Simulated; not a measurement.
Here is a calculation.

The input input:

```
crystal:
  lattice:
    - [3.188725, 0.0, 0.0]
    - [0.0, 3.188725, 0.0]
    - [0.0, 0.0, 3.309863]
  atoms:
    - { symbol: Au, position: [0.0, 0.0, 0.0] }
    - { symbol: Mn, position: [0.5, 0.5, 0.5], spin: 4.0 }
hamiltonian:
  xc: b3lyp
  pseudopotentials: { kind: paw }
magnetization:
  spin_polarized: true
kpoints:
  mp_grid: { grid: [4, 4, 4] }
scf:
  occupations: { method: fermi_dirac, width: 0.05 }
output:
  forces: true
  stress: true
  eigenvalues: true
  write_density: true
  write_potential: true
  elf: true
  volumetric_format: npy
```

(1) Estimate the net moment.

(2) What does it give for the pressure?

(3) What does it give for the band gap on the k mesh?

(4) Estimate the site moments.

## Answers

(1) 4.53 μB per cell.

(2) 6.8 GPa.

(3) none (metal or under the smearing width).

(4) Au +0.10; Mn +4.36 μB.

Caveat: the k mesh is coarse (spacing up to 0.49 Å⁻¹), so the values aren't converged, least of all with exact exchange; the magnetic or orbital state may not be the lowest; the PAW data sets come from PBE, with cores solved anew for the run's functional, which leaves a small shift of forces and pressure; the thresholds are loose for stress.

Cost: a run of the B3LYP single point behind this (2 atoms in its input) took 27 s of wall time on 2 threads of Arm Neoverse V1, with a peak memory of 0.72 GiB. The command was `dft run input.yaml --threads 2 --pin off --max-ram 5632MiB --backend cpu --events-out ev --progress --plain --runs-dir out`. The host was shared, so the time is rough. The program was a development build.
